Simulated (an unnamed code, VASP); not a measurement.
**Two plane-wave programs on AlN**

```xyz
4
Lattice="3.3015 0.0000 0.0000 -1.6507 2.8592 0.0000 0.0000 0.0000 4.1399" Properties=species:S:1:pos:R:3 pbc="T T T"
Al    0.0000    1.9061    3.1049
Al    1.6507    0.9531    1.0350
N     0.0000    1.9061    1.0350
N     1.6507    0.9531    3.1049
```

Measurements of this composition are mostly on another form, of space group No. 186.

Alike in both runs: functional PBEsol; k mesh 9 × 9 × 6; occupations gaussian, width 0.02 eV; no spin polarisation.

The unnamed code relaxed the structure, and its values are those at the end. VASP's run is a single point on that final structure, the one shown.

|  | VASP | unnamed code |
| --- | --- | --- |
| version | VASP 6.6.1 | unnamed code |
| potentials or method | VASP PAW PBE potentials, release 64 (Al, N) | scalar-relativistic, plane waves, PAW |
| plane-wave cutoff (eV) | 520 | 420 |
| valence electrons in the cell | 16 | 16 |

The unnamed code gave:

- gap on the k mesh at the Fermi level (eV): 3.33
- least direct gap on the mesh (eV): 3.33
- pressure (GPa): 0.0

Question: Estimate VASP's values.

Answer: gap on the k mesh at the Fermi level (eV): 3.34; least direct gap on the mesh (eV): 3.34; pressure (GPa): 0.0.

The unnamed code warned: «pseudo_functional_mismatch».

Caveats: the PAW data sets were made with another functional, which shifts forces and pressure a little (VASP). PBEsol gaps usually lie below the measured ones, often by a third to a half.

Cost of the runs:

|  | unnamed code | VASP |
| --- | --- | --- |
| wall time | 32 s | not given |
| run on | 2 threads | 1 core |
| processor | AMD EPYC (Zen 3) | AMD EPYC 7R43 (Zen 3) |
| launch command | `dft run input.yaml --threads 2 --pin off --max-ram 5120MiB --backend cpu --events-out ev --progress --plain --runs-dir out` | `mpirun -np 1 vasp_std > vasp.out` |

Each run was timed once on a shared host, so it is rough. The unnamed code's time covers its whole relaxation, of 8 steps. The unnamed code was a development build.
